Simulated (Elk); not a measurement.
Na, 1 atom in the cell. Symmetry: Im-3m, No. 229, cubic system. Conventional cell: a = 4.103 Å, b = 4.103 Å, c = 4.103 Å, α = 90.00°, β = 90.00°, γ = 90.00°. Na (site symmetry m-3m) has 8 Na at 3.55 Å as nearest neighbours.  The cell isn't the ideal one: volume scaled by 0.88.

| Quantity | Value |
| --- | --- |
| Program | Elk 11.2.3 (patched build) |
| Task | single point |
| Functional | B3LYP |
| Potentials or basis | APW+lo |
| rgkmax | 8 |
| k mesh | 4 × 4 × 4 |
| Occupations | fermi-dirac, width 0.01 eV |
| Spin | no spin polarisation |
| q mesh | 4 × 4 × 4 |
| Local orbitals added to the species files | ["Na d"] |
| tasks | [0, 5] |
| Muffin-tin radii | Na 2.2 bohr |
| gmaxvr | 14 |
| lmaxapw | 9 |
| lmaxo | 8 |
| nrmtscf | 1.5 |
| nempty | 8 |
| epspot | 1e-06 |
| epsengy | 0.0001 |
| maxscl | 60 |
| exxq0 | 0 |
| ngridq | 4 × 4 × 4 |

Potentials or basis: APW+lo.

The run is started by

```bash
$ OMP_NUM_THREADS=4 elk
```

Hardware: 4 threads of Arm Neoverse V2, on a shared host.

Problem. How long does it take, and how much memory?

Solution. Run time: 81 s on 4 threads of Arm Neoverse V2 (shared host), peak memory 0.14 GiB. Counts: scf iterations 9, k points 8, basis 222.
